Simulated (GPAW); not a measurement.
Crystal: C.

```xyz
2
Lattice="0.0000 1.7834 1.7834 1.7834 0.0000 1.7834 1.7834 1.7834 0.0000" Properties=species:S:1:pos:R:3 pbc="T T T"
C     1.5249    1.7105    1.5709
C     2.9336    2.7480    2.8876
```

This isn't the form of C at room conditions, which is graphite.

The cell isn't the ideal one: all atoms moved at random, sigma 0.25 Å a component.

Base run:

- Program: GPAW 26.7.0
- Functional: PBE
- Potentials or basis: GPAW PAW data sets (gpaw-data 1.2.1)
- Cutoff: 800 eV
- Basis: pw
- k mesh: 13 × 13 × 13
- Occupations: fermi-dirac, width 0.05 eV
- Spin: no spin polarisation

Its results: band gap on the k mesh none (metal or under the smearing width); pressure 89.0 GPa; largest force 15.779 eV/Å.

Q: The run is repeated on the same cell with these changes: functional from PBE to PW91; potentials or basis from GPAW PAW data sets (gpaw-data 1.2.1) to PAW data sets generated in the run's folder for this functional. What comes out?

A: Band gap on the k mesh none (metal or under the smearing width); pressure 88.4 GPa; largest force 15.623 eV/Å.

Caveats: the pressure on the cell as given is tens of GPa; forces of over 1 eV/Å show positions far from the minimum, so gaps and moduli don't describe the material at rest.

Wall-clock times with 2 atoms in the input: PBE single point, 1.7 min; PW91 single point, 1.9 min. They ran on one thread of AMD EPYC 9R14 (Zen 4). Each time covers all that its run computed. The hosts were shared, so the times are rough.
